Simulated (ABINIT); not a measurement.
The system is SbAs.

```xyz
2
Lattice="2.0128 1.1621 3.6123 -2.0128 1.1621 3.6123 0.0000 -2.3241 3.6123" Properties=species:S:1:pos:R:3 pbc="T T T"
Sb    0.0000    0.0000    5.4185
As    0.0000    0.0000    0.0000
```

Measurements of this composition are mostly on another form, of space group No. 160.

| Property | Result |
| --- | --- |
| Program | ABINIT 10.8.3 (patched build) |
| Task | single point |
| Functional | PBE |
| Potentials or basis | JTH PAW PBE v2.0 |
| Cutoff | 435 eV |
| k mesh | 8 × 8 × 8 |
| Occupations | fermi-dirac, width 0.05 eV |
| Spin | no spin polarisation |

On this cell: pressure -1.3 GPa; largest force under 0.003 eV/Å; band gap on the k mesh none (metal or under the smearing width).

The same run follows on a disturbed copy (atoms moved at random, drawn with an rms of 0.05 Å):

```xyz
2
Lattice="2.0128 1.1621 3.6123 -2.0128 1.1621 3.6123 0.0000 -2.3241 3.6123" Properties=species:S:1:pos:R:3 pbc="T T T"
Sb   -0.0176   -0.0247    5.3913
As   -0.0361   -0.0090    0.0189
```

What changes?

The energy (extrapolated to zero smearing) moves by -3.5 meV/atom; pressure -1.2 GPa; largest force 0.269 eV/Å; band gap on the k mesh none (metal or under the smearing width).

Forces on the atoms (eV/Å):
```
Sb   0.044 -0.039 -0.263
As  -0.044  0.039  0.263
```

Stress tensor (GPa, compression positive):
```
 0.05 -0.02 -0.06
-0.02  0.02  0.05
-0.06  0.05 -3.68
```

The energy falls, though the first cell shows no forces: that form is unstable against this distortion, unless noise or another electronic state is at work.

Cost: of two timed runs behind this (PBE single point; inputs of 2 atoms), the shorter took 50 s of wall time and the longer 3.2 min, on one thread of Arm Neoverse V1. Launch command: `abinit run.abi > log 2>&1`. The hosts were shared, so the times are rough.
